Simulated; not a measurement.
The system is Te2Pt (Moncheite).

```
CELL_PARAMETERS angstrom
4.01000 0.00000 0.00000
-2.00500 3.47276 0.00000
0.00000 0.00000 5.20100
ATOMIC_POSITIONS crystal
Pt 0.00000 0.00000 0.00000
Te 0.66667 0.33333 0.75000
Te 0.33333 0.66667 0.25000
```

* Program: an electronic-structure code
* Task: relaxation of cell and atoms
* Functional: RPBE
* Dispersion: D3(BJ)
* Potentials or basis: built-in PAW
* Cutoff: 420 eV (not typed: the program's choice for these potentials)
* k mesh: 8 × 8 × 5
* Occupations: fermi-dirac, width 0.05 eV
* Spin: no spin polarisation

At the start: volume 24.14 Å³/atom.

Q: Where does the relaxation end?

A: It ends after 9 steps and the volume is 19.64 Å³/atom (-18.7 %); space group P-3m1 (No. 164, to 0.05 Å).

The path:
| step | energy change (eV) | largest force (eV/Å) | volume (Å³) |
| --- | --- | --- | --- |
| 1 | 0.0000 | 0.5690 | 72.43 |
| 2 | -0.7054 | 0.8461 | 63.66 |
| 3 | -0.8934 | 0.7934 | 58.78 |
| 4 | -0.9602 | 0.1447 | 59.11 |
| 5 | -0.9695 | 0.0582 | 58.86 |
| 6 | -0.9696 | 0.0070 | 58.94 |
| 7 | -0.9661 | 0.0077 | 58.94 |
| 8 | -0.9661 | 0.0042 | 58.91 |
| 9 | -0.9661 | 0.0042 | 58.91 |

Final structure:
```yaml
crystal:
  lattice:
    - [3.91014, 0.00000, 0.00000]
    - [-1.95507, 3.38628, 0.00000]
    - [0.00000, 0.00000, 4.44947]
  atoms:
    - { symbol: Pt, position: [0.00000, 0.00000, 0.00000] }
    - { symbol: Te, position: [0.66667, 0.33333, 0.71198] }
    - { symbol: Te, position: [0.33333, 0.66667, 0.28802] }
```

Caveat: the volume moved by over 15 %; the plane-wave basis is chosen anew once the cell has moved, so the energies of steps on either side of that aren't comparable; the volume moved by -19 % from the deposited cell, more than functionals usually miss; the PAW data sets come from PBE, with cores solved anew for the run's functional, which leaves a small shift of forces and pressure.

Timing: the RPBE+D3(BJ) cell relaxation behind this (3 atoms in its input) took 18 s of wall time on 2 threads of Intel Xeon Platinum 8175M (Skylake/Cascade Lake), with a peak memory of 0.48 GiB. Launch command: `dft run input.yaml --threads 2 --pin off --max-ram 5632MiB --backend cpu --events-out ev --progress --plain --runs-dir out`. The host was shared with other jobs. The program was a development build.
